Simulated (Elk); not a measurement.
Crystal: CdSe.

```
Cd Se
1.0
     0.00000    3.07027    3.07027
     3.07027    0.00000    3.07027
     3.07027    3.07027    0.00000
Cd Se
1 1
Direct
  0.00000 0.00000 0.00000
  0.25000 0.25000 0.25000
```

Measurements of this composition are mostly on another form, of space group No. 186.

Base run:

| Item | Value |
| --- | --- |
| Program | Elk 11.2.3 (patched build) |
| Functional | LDA |
| Potentials or basis | APW+lo |
| rgkmax | 8 |
| k mesh | 8 × 8 × 8 |
| Occupations | fermi-dirac, width 0.05 eV |
| Spin | no spin polarisation |

Its results: band gap on the k mesh 0.27 eV, direct.

Question: After a change of settings the same cell gave: band gap on the k mesh 1.98 eV, direct. Which change was it?
A. spin from no spin polarisation to spin-orbit coupling, no magnetisation
B. functional from LDA to TB-mBJ; muffin-tin radii from Cd 2.5, Se 2.31 bohr to Se 2.26, Cd 2.45 bohr
C. functional from LDA to PBEsol; muffin-tin radii from Cd 2.5, Se 2.31 bohr to Se 2.31, Cd 2.5 bohr

Answer: B.

Caveats: this is a model potential without an energy functional, so only levels have meaning (some runs).

Not every run made on this cell is shown here.

Timing: 4 timed runs behind this (inputs of 2 atoms) needed 14 s to 3.1 min of wall time each, on 2 to 4 threads of Arm Neoverse V1 or Arm Neoverse V2. Among them: PBEsol band structure, 14 s on 4 threads; TB-mBJ band structure, 3.1 min on 2 threads. Each time covers all that its run computed. The hosts were shared with other jobs, which can slow a run.
